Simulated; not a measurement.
## NaIn: how the energy converges with the cutoff

NaIn, Fd-3m, a = 7.332 Å. The structure is a COD entry; whether it is the stable form wasn't checked. The program: PBEsol, PAW, cutoff varied, Γ-centred 10×10×10 mesh on 4 atoms, Gaussian smearing 0.10 eV; no spin polarisation. Single points at one geometry, the cutoff alone changed; ΔE is the energy at zero smearing over the run at 500 eV. The runs up to 350 eV lie under the cutoff recommended for these PAW datasets.

```tsv
cutoff (eV)	ΔE (meV/atom)
250	676.88
300	?
350	2.84
420	0.54
```

Q: Assume ΔE falls exponentially with the cutoff, fit y = ln ΔE against x, the cutoff in eV, to the other rows, and predict the missing value.

A: y = 6.517, 1.044, -0.616. Means x = 340.0, y = 2.3150; Σ(Δx)² = 14600, ΣΔxΔy = -625.4; the slope is their ratio. y = 16.88 − 0.04283 x, a factor of ten per 54 eV. At 300 eV this gives ΔE = 56.32 meV/atom. The run gave 57.36, a ratio of 0.98. Between neighbouring rows the decay runs from a factor of ten per 38 eV to one per 97 eV, so one exponential is only a rough guide. The fast fall gives way to a slow tail, so a fit to low cutoffs promises convergence too early.

Cost: 5 of the runs behind this (PBEsol single point; inputs of 4 atoms) took 1.8 to 4.2 s of wall time each (median 2.8 s), on 2 threads (processor not recorded). The program was a development build.
